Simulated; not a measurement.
## Symmetry broken, then relaxed in K2S

These are results of an electronic-structure code, DFT PBEsol, scalar-relativistic, plane waves, PAW, not measurements. Cutoff 420 eV, Γ-centred 6×6×6 k-points, Gaussian smearing of 0.05 eV. No spin polarisation. Energies are free energies at this smearing, counted from the undisturbed cell; pressure is positive in compression.

Zero of the scan (relaxed at this level):

```
CELL_PARAMETERS angstrom
0.00000 -3.66791 -3.66791
-3.66791 0.00000 -3.66791
3.66791 3.66791 -7.33582
ATOMIC_POSITIONS crystal
K 0.12500 0.12500 0.62500
K 0.62500 0.62500 0.12500
K 0.37500 0.37500 0.87500
K 0.87500 0.87500 0.37500
S 0.50000 0.50000 0.50000
S 0.00000 0.00000 0.00000
```

The atoms are displaced (Å, in the unstrained cell):

```tsv
atom	ux	uy	uz
K1	-0.094	0.053	0.064
K2	-0.094	0.053	0.064
K3	-0.094	0.053	0.064
K4	-0.094	0.053	0.064
S5	0.468	-0.264	-0.319
S6	-0.094	0.053	0.064
```

Cell and atoms are then relaxed.

Task: Does the relaxation return to the undisturbed structure?

Result: Yes (up to a choice of domain or origin): same space group and volume, and an energy 0.0 meV/atom from it. The disturbance itself cost 164.1 meV/atom. The final space group reads Fm-3m (tolerance 0.05 Å) and the volume changes by 0.03 %.

Final structure:

```xyz
6
Lattice="-0.0011 -3.6669 -3.6673 -3.6689 0.0003 -3.6687 3.6684 3.6706 -7.3372" Properties=species:S:1:pos:R:3 pbc="T T T"
K     1.8347    1.8357   -5.5028
K    -1.8356   -1.8320   -5.5020
K     1.8327    1.8379   -9.1707
K    -1.8356   -1.8331   -9.1704
S     0.0004    0.0004   -7.3375
S    -0.0018   -3.6659   -3.6670
```

The relaxation, step by step (energy from the first step; small jumps at an unchanged geometry come where the plane waves are selected anew for the new cell):

```tsv
step	ΔE (meV/atom)	largest force component (eV/Å)	pressure (GPa)
1	0.0	2.300	2.08
2	-116.4	0.971	0.52
3	-149.2	0.481	0.16
4	-163.7	0.069	0.05
5	-164.1	0.002	0.00
6	-164.1	0.002	0.00
```

Frames along the relaxation (Å, eV/Å):

```xyz
6
Lattice="0.000 -3.668 -3.668 -3.668 0.000 -3.668 3.668 3.668 -7.336" Properties=species:S:1:pos:R:3:forces:R:3 pbc="T T T" step=1
K     1.740    1.887   -5.438    1.673   -1.833   -1.818
K    -1.928   -1.781   -5.438    0.031   -0.070   -0.013
K     1.740    1.887   -9.106    0.161    0.209   -0.166
K    -1.928   -1.781   -9.106    0.250   -0.091    0.052
S     0.468   -0.264   -7.655   -2.300    1.592    2.135
S    -3.762    0.053   -3.604    0.185    0.193   -0.190
6
Lattice="0.007 -3.681 -3.680 -3.666 0.001 -3.674 3.678 3.675 -7.360" Properties=species:S:1:pos:R:3:forces:R:3 pbc="T T T" step=2
K     1.824    1.817   -5.531    0.482   -0.444   -0.432
K    -1.920   -1.798   -5.449    0.076    0.000   -0.059
K     1.763    1.897   -9.144    0.120    0.054   -0.113
K    -1.888   -1.801   -9.134    0.216   -0.129   -0.028
S     0.334   -0.203   -7.563   -0.971    0.467    0.706
S    -3.733    0.077   -3.636    0.075    0.053   -0.073
6
Lattice="0.006 -3.659 -3.670 -3.665 0.005 -3.670 3.690 3.682 -7.370" Properties=species:S:1:pos:R:3:forces:R:3 pbc="T T T" step=3
K     1.838    1.852   -5.526    0.221   -0.218   -0.173
K    -1.881   -1.807   -5.468    0.074    0.043   -0.064
K     1.801    1.885   -9.166    0.074    0.017   -0.066
K    -1.842   -1.803   -9.159    0.125   -0.109   -0.055
S     0.186   -0.117   -7.462   -0.481    0.304    0.337
S    -3.691    0.066   -3.664   -0.013   -0.037    0.020
6
Lattice="-0.006 -3.656 -3.661 -3.669 0.001 -3.668 3.671 3.679 -7.340" Properties=species:S:1:pos:R:3:forces:R:3 pbc="T T T" step=4
K     1.829    1.848   -5.494    0.043   -0.039   -0.042
K    -1.843   -1.818   -5.496    0.007   -0.001   -0.006
K     1.821    1.858   -9.163    0.012    0.002   -0.009
K    -1.834   -1.828   -9.171    0.005   -0.008    0.002
S     0.024   -0.014   -7.353   -0.069    0.054    0.055
S    -3.676    0.015   -3.666    0.002   -0.009    0.000
6
Lattice="-0.001 -3.667 -3.667 -3.669 0.000 -3.669 3.668 3.671 -7.337" Properties=species:S:1:pos:R:3:forces:R:3 pbc="T T T" step=5
K     1.835    1.836   -5.503    0.000   -0.002   -0.001
K    -1.836   -1.832   -5.502    0.001   -0.001   -0.001
K     1.833    1.838   -9.171    0.000   -0.001    0.000
K    -1.836   -1.833   -9.170    0.000    0.001   -0.001
S     0.000    0.000   -7.337   -0.002    0.002    0.002
S    -3.670    0.001   -3.668    0.000    0.000    0.000
6
Lattice="-0.001 -3.667 -3.667 -3.669 0.000 -3.669 3.668 3.671 -7.337" Properties=species:S:1:pos:R:3:forces:R:3 pbc="T T T" step=6
K     1.835    1.836   -5.503    0.000   -0.002   -0.001
K    -1.836   -1.832   -5.502    0.001   -0.001   -0.001
K     1.833    1.838   -9.171    0.000   -0.001    0.000
K    -1.836   -1.833   -9.170    0.000    0.001   -0.001
S     0.000    0.000   -7.337   -0.002    0.002    0.002
S    -3.670    0.001   -3.668    0.000    0.000    0.000
```

Cost: 3 runs of about 5.5 core-minutes in all, on Arm Neoverse V2 (shared hosts).